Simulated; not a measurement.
## Compressing FeNi: a fit and a missing row

FeNi, P4/mmm, a = 2.514 Å, c = 3.580 Å. The structure is a COD entry; whether it is the stable form wasn't checked. The program: PBE, PAW, 420 eV, Γ-centred 16×16×12 mesh on 2 atoms, Gaussian smearing 0.10 eV; collinear spin, largest moment 2.7 μB. Shape and atoms are relaxed at each volume; pressure is positive in compression.

```
V (Å³/atom) P (GPa)
      9.956        ?
     10.295    21.22
     10.634    12.97
     10.974     6.14
     11.313     0.02
     11.653    -5.18
     11.992    -9.50
     12.444   -14.19
```

Question: Take V0 = 11.313 Å³/atom, count pressures from its P0 = 0.02 GPa, fit the third-order Birch–Murnaghan form to the other rows, and predict the missing pressure.

Answer: With the Eulerian strain f = ½[(V0/V)^(2/3) − 1] and y = (P − P0)/[3f(1 + 2f)^(5/2)], the form is the line y = B0 + 1.5 B0 (B0′ − 4) f. Rows (f, y): 0.03244, 186.2; 0.02106, 184.9; 0.01024, 189.4; -0.00977, 186.4; -0.01906, 183.5; -0.03077, 180.4. Means f = 0.0006900, y = 185.13; Σ(Δf)² = 0.003003, ΣΔfΔy = 0.2378; the slope is their ratio. y = 185.1 + 79.17 f GPa, so B0 = 185.1 GPa and B0′ = 4 + 2 × (79.17)/(3 × 185.1) = 4.29. At V = 9.956, f = 0.04446, y = 188.62 and P = 31.15 GPa. The run gave 31.33 GPa, so the fit is 0.18 GPa too low, within twice the rms miss on the fitted rows (0.13 GPa). Note that the largest moment runs from 2.36 to 2.81 μB along the series.

The largest moment runs from 2.36 to 2.81 μB along the series, so B0 and B0′ hold the change of the moment too.

Only parallel moments were tried here.

Wall-clock times with 2 atoms in the input, where recorded: PBE fixed-volume relaxation (7 runs), 83 s to 1.9 min each; PBE cell relaxation, 2.2 min. They ran on one thread of Arm Neoverse V1. Launch command: `dft run input.yaml --threads 1 --pin off --max-ram 2560MiB --backend cpu --events-out ev --progress --plain --runs-dir out`. This isn't a like-for-like benchmark. The hosts were shared with other jobs. The program was a development build.
